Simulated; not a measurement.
The system is CaGe2Pd2.

```xyz
5
Lattice="-2.1546 2.1546 5.0561 2.1546 -2.1546 5.0561 2.1546 2.1546 -5.0561" Properties=species:S:1:pos:R:3 pbc="T T T"
Pd    2.1546    0.0000    2.5280
Pd    0.0000    2.1546    2.5280
Ge    0.0000    0.0000    6.3078
Ge    0.0000    0.0000    3.8043
Ca    0.0000    0.0000    0.0000
```

The cell is a database's computed one.

```yaml
Program: an electronic-structure code
Task: single point
Functional: PBEsol
Potentials_or_basis: built-in PAW
Cutoff: "420 eV (not typed: the program's choice for these potentials)"
k_mesh: 9 × 9 × 9
Occupations: fermi-dirac, width 0.05 eV
Spin: no spin polarisation
```

On this cell: pressure -2.1 GPa; largest force 0.142 eV/Å; band gap on the k mesh none (metal or under the smearing width).

The same run follows on a disturbed copy (atoms moved at random, drawn with an rms of 0.05 Å):

```
Pd Ge Ca
1.0
    -2.15458    2.15458    5.05605
     2.15458   -2.15458    5.05605
     2.15458    2.15458   -5.05605
Pd Ge Ca
2 2 1
Direct
  0.24470 0.75180 0.50265
  0.76211 0.24289 0.49875
  0.62693 0.61615 0.99841
  0.37984 0.38210 0.01419
  0.99848 0.99509 0.99490
```

Question: What changes?

Answer: The energy (extrapolated to zero smearing) moves by +2.9 meV/atom; pressure -1.9 GPa; largest force 0.288 eV/Å; band gap on the k mesh none (metal or under the smearing width).

Forces in eV/Å, atoms in the order of the input:
```
Pd   0.038  0.204  0.040
Pd   0.121 -0.121 -0.232
Ge  -0.051 -0.193  0.174
Ge  -0.159  0.045  0.017
Ca   0.052  0.066  0.001
```

Stress tensor (GPa, compression positive):
```
-2.51 -0.07  0.04
-0.07 -1.60  0.50
 0.04  0.50 -1.62
```

Caveats: the PAW data sets come from PBE, with cores solved anew for the run's functional, which leaves a small shift of forces and pressure.

Time and hardware: of two timed runs behind this (PBEsol single point; inputs of 5 atoms), the shorter needed 8.2 s of wall time and the longer 69 s, on 2 threads of Arm Neoverse V2. Launch command: `dft run input.yaml --threads 2 --pin off --max-ram 5632MiB --backend cpu --events-out ev --progress --plain --runs-dir out`. The hosts were shared, and the program was a development build.
